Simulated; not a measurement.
**CaBr2 with Cs replacing Ca: Gradients around a point defect**

Defect: Cs replacing Ca, cell charge -1, 24 atoms; a supercell of CaBr2 (space group Pnnm) built from a Materials Project structure (computed, not necessarily an observed phase), with the ions relaxed around the defect (PBE).

```
Cs Ca Br
1.0
    -6.65497    6.90553    4.36577
     6.65497   -6.90553    4.36577
     6.65497    6.90553   -4.36577
Cs Ca Br
1 7 16
Direct
  0.00000 0.00000 0.00000
  0.50000 0.50000 0.00000
  0.50000 0.00000 0.50000
  0.00000 0.50000 0.50000
  0.50000 0.50000 0.50000
  0.00000 0.00000 0.50000
  0.00000 0.50000 0.00000
  0.50000 0.00000 0.00000
  0.19585 0.13467 0.33053
  0.67696 0.62258 0.29955
  0.68112 0.11905 0.80017
  0.16372 0.63582 0.79954
  0.32304 0.37742 0.70045
  0.80415 0.86533 0.66947
  0.83628 0.36418 0.20046
  0.31888 0.88095 0.19983
  0.32634 0.63060 0.45947
  0.82886 0.13312 0.45947
  0.78983 0.57091 0.93766
  0.36675 0.14783 0.93766
  0.67366 0.36940 0.54053
  0.17114 0.86688 0.54053
  0.21017 0.42909 0.06234
  0.63325 0.85217 0.06234
```

Sites (sets of like atoms) are named by element and the number of their first atom in this list.

The defect sits at fractional position (0.0000, 0.0000, 0.0000).

The numbers come from a DFT calculation (PBE, plane waves and PAW, scalar-relativistic, 420 eV cutoff, Γ-centred 3×3×3 k-points, Fermi–Dirac smearing 0.01 eV, cell charge -1).

C_Q = eQV_zz/h, which is 24.18 MHz for Q = 1 b and V_zz = 10²¹ V/m²; η = (V_xx − V_yy)/V_zz.

Moments used: Q(133Cs) = -3.430 mb; Q(79Br) = 308.7 mb; Q(43Ca) = -40.80 mb.

The last gradient column comes from a run on the pure host: its own cell of 6 atoms at the same lattice, PBE, 5×5×8 k-points, ions relaxed with PBE. Small differences can come from the two k-meshes.

(1) What gradients do the nuclei at and around the defect feel?

Results:

(1) The run is not spin-polarised.

```tsv
site	atoms alike	distance (Å)	to the next image (Å)	V_zz (10²¹ V/m²)	η	C_Q (MHz)	V_zz (η) in the pure host
Cs	1	0.00	8.73	1.54	0.47	-0.128	Ca -0.68 (0.45)
Br9	2	3.24	7.77	7.51	0.81	56.0	-12.09 (0.51)
Br19	4	3.32	6.58	12.42	0.25	92.7	-12.09 (0.51)
Ca2	1	4.37	4.37	-1.97	0.40	1.95	-0.68 (0.45)
Br11	2	4.68	7.14	-12.91	0.57	-96.3	-12.09 (0.51)
Br10	2	5.26	5.26	-11.44	0.23	-85.4	-12.09 (0.51)
Br17	4	5.63	6.43	-12.57	0.47	-93.8	-12.09 (0.51)
Ca3	1	6.91	6.91	-0.83	0.39	0.814	-0.68 (0.45)
```

The nearest sites are listed, then the nearest (where missing) and the farthest of each element: 8 of 12 sites, with |V_zz| up to 12.86 on the others.

Against the pure host, among the host's own atoms, the gradient tensor moves most on Br19 at 3.32 Å, by 11.02 along its most changed direction (V_zz from -12.09 to 12.42, now along another axis); on Ca3, the farthest listed (6.91 Å), it moves by 0.35. On Br9, Br19 and Ca2 the largest value lies along another axis than in the host, so the two V_zz can't be compared directly.

The impurity has 6 Br at 3.24–3.32 Å.

The defect repeats with the cell of 24 atoms, so it feels its images. Ca2, Br10 and Ca3 lie about as near to a second image as to the first, so V_zz and η there (zeros too) aren't those beside a lone defect. The relaxation keeps the site symmetry 2/m of the start, so the impurity can't leave its site; a start off the site could end lower. A uniform background compensates the cell's charge. Without spin–orbit coupling (the program notes it for Cs) the gradients can shift by some per cent, and by up to a factor of two, as the program warns.

Run times: of two timed runs behind this (inputs of 6 to 24 atoms), the shorter took 1.8 min of wall time and the longer 6.1 min, on one thread of Arm Neoverse N1 or Arm Neoverse V1. Launch command: `dft run input.yaml --threads 1 --pin off --max-ram 3072MiB --backend cpu --events-out ev --progress --plain --runs-dir out`. The machines were shared, so the times are rough. The program was a development build.
